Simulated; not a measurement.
# CuCl: equation of state with PBEsol

The system is CuCl.

```
CELL_PARAMETERS angstrom
1.91716 1.10687 3.06856
-1.91716 1.10687 3.06856
0.00000 -2.21374 3.06856
ATOMIC_POSITIONS crystal
Cu 0.98729 0.98729 0.98729
Cl 0.24571 0.24571 0.24571
```

The cell is a database's computed one.

```
Program             : unnamed code
Task                : equation of state
Functional          : PBEsol
Potentials or basis : built-in PAW
Cutoff              : 420 eV
Density cutoff      : 1680 eV
k mesh              : 9 × 9 × 9
Occupations         : fermi-dirac, width 0.05 eV
Spin                : no spin polarisation
```

```
Equilibrium volume                        : 18.50 Å³/atom
Bulk modulus at fixed shape and positions : 63 GPa
Pressure derivative of the bulk modulus   : 5.1
```

Energy against volume, from the lowest point:
```tsv
volume (Å³/atom)	energy (meV/atom)
18.363	0.00
18.754	0.43
19.144	3.84
19.535	9.86
19.926	18.18
20.316	28.50
20.707	40.59
```

All runs of the series together: 31 s on 2 threads of Intel(R) Xeon(R) Processor @ 2.70GHz, on a shared host.

Caveat: the cell was scaled at fixed shape and fractional positions, which overstates the stiffness of a crystal with free parameters, most of all of layers and chains; the run has no spin polarisation.
